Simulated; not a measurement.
Runs of the program on Cs2CdCl4. Symmetry: I4/mmm, No. 139, tetragonal system. Conventional cell: a = 5.260 Å, b = 5.260 Å, c = 16.880 Å, α = 90.00°, β = 90.00°, γ = 90.00°. Cs (site symmetry 4mm) is surrounded by 9 Cl at 3.51 to 3.72 Å. Cd (site symmetry 4/mmm) is surrounded by 6 Cl at 2.52 to 2.63 Å. Around Cl (site symmetry mmm) lie 2 Cd at 2.63 Å. Around Cl (site symmetry 4mm) lie 1 Cd at 2.52 Å.

```tsv
level	gap on the mesh (eV)	pressure (GPa)	largest force (eV/Å)
PBEsol	(d)	(b)	(c)
LDA	3.18	(a)	0.22
PBE	3.48	1.8	0.61
r2SCAN	4.14	1.0	0.52
```

Alike in all rows: task band structure; potentials or basis all-electron LAPW, scalar-relativistic; no spin polarisation; cell as given; k mesh 7 × 7 × 7; cutoff (eV) 238; smearing fermi-dirac 0.05 eV; basis error allowed 0.002 eV/atom.

Estimate the missing entries.

(a) -1.5; (b) 0.0; (c) 0.37; (d) 3.36.

Caveats: spin-orbit coupling is left out, which moves the levels of the heavy elements; the mesh misses the band edges, which the band path finds closer together.

A k mesh can miss the band edges, and the runs leave out spin-orbit coupling on Cd, Cs.

Wall time of the runs with 7 atoms in the input: LDA band structure, 56 s; PBEsol band structure, 57 s; PBE band structure, 58 s; r2SCAN band structure, 58 s. They ran on 4 threads of Arm Neoverse V2. Each time covers all that its run computed. The hosts were shared with other jobs. The program was a development build.
